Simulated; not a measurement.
**RbAu: the effect of functional**

RbAu:

```
Au Rb
1.0
     4.01434    0.00000    0.00000
     0.00000    4.01434    0.00000
     0.00000    0.00000    4.01434
Au Rb
1 1
Direct
  0.00000 0.00000 0.00000
  0.50000 0.50000 0.50000
```

The cell isn't the ideal one: volume scaled by 0.94.

Alike in all runs:

```yaml
Program: an electronic-structure code
Task: single point
Potentials_or_basis: all-electron LAPW, scalar-relativistic
Basis_error_allowed: 0.001 eV/atom
k_mesh: 7 × 7 × 7
Occupations: fermi-dirac, width 0.05 eV
Spin: no spin polarisation
```

Q: One run gave: gap on the mesh 1.32 eV; pressure 1.1 GPa. Which functional did it use?
A. r2SCAN
B. PBEsol
C. LDA

A: A.

```csv
functional,cutoff,gap on the mesh (eV),pressure (GPa)
LDA,138 eV (chosen from the basis error),1.00,-1.6
PBEsol,137 eV (chosen from the basis error),1.01,0.1
r2SCAN,137 eV (chosen from the basis error),1.32,1.1
```

Caveats: spin-orbit coupling is left out, which moves the levels of the heavy elements; an odd mesh through Γ misses points on the zone boundary, where band edges often lie.

Runs at the PBE level aren't shown here.

Wall times with 2 atoms in the input: LDA single point, 6.7 s; PBEsol single point, 8.2 s; r2SCAN single point, 10 s. They ran on one thread of Intel Xeon at 2.7 GHz. This isn't a like-for-like benchmark. The hosts were shared with other jobs. The program was a development build.
